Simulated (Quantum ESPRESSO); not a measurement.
Crystal: VPbO3.

```
Pb V O
1.0
     3.80005    0.00000    0.00000
     0.00000    3.80005    0.00000
     0.00000    0.00000    4.67030
Pb V O
1 1 3
Direct
  0.50000 0.50000 0.57080
  0.00000 0.00000 0.00000
  0.00000 0.00000 0.35800
  0.00000 0.50000 0.88060
  0.50000 0.00000 0.88060
```

- Program: Quantum ESPRESSO 7.5
- Task: single point
- Functional: PBE
- Potentials or basis: SSSP 1.3 efficiency PBE
- Cutoff: 748 eV
- Density cutoff: 5987 eV
- k mesh: 7 × 7 × 6
- Occupations: fermi-dirac, width 0.05 eV
- Spin: collinear spin, ferromagnetic start
- Starting moments: [0.0, 2.0, 0.0, 0.0, 0.0] μB

On this cell: pressure 3.7 GPa; largest force 0.715 eV/Å; net moment 1.00 μB per cell; site moments Pb +0.00; V +0.70; O -0.06, +0.00 μB; band gap on the k mesh none (metal or under the smearing width).

The same run follows on a disturbed copy (atoms moved at random, drawn with an rms of 0.05 Å):

```
CELL_PARAMETERS angstrom
3.80005 0.00000 0.00000
0.00000 3.80005 0.00000
0.00000 0.00000 4.67030
ATOMIC_POSITIONS crystal
Pb 0.49777 0.49371 0.56755
V 0.01062 0.99502 0.99389
O 0.00021 0.00145 0.35112
O 0.00202 0.50019 0.88531
O 0.49690 0.00897 0.88622
```

Task: What changes?

Result: The energy (extrapolated to zero smearing) moves by +5.5 meV/atom; pressure 4.4 GPa; largest force 0.950 eV/Å; net moment 1.00 μB per cell; site moments Pb +0.00; V +0.69; O -0.06, +0.00 μB; band gap on the k mesh none (metal or under the smearing width).

Forces on the atoms (eV/Å):
```
Pb   0.132  0.124 -0.509
V   -0.389  0.098  0.861
O    0.025 -0.008  0.027
O   -0.114  0.037 -0.184
O    0.346 -0.251 -0.195
```

Stress tensor (GPa, compression positive):
```
 4.67 -0.03 -0.59
-0.03  4.38 -0.54
-0.59 -0.54  4.03
```

Caveats: semilocal functionals often make such compounds metallic where correlation or magnetic order opens a gap, which also shifts bond lengths.

Run times: of two timed runs behind this (PBE single point; inputs of 5 atoms), the shorter took 2.5 min of wall time and the longer 6.6 min, on one thread of Intel Xeon 6975P-C (Granite Rapids). Launch command of the longer: `OMP_NUM_THREADS=1 pw.x -in pw.in > pw.out`. The hosts were shared with other jobs, which can slow a run.
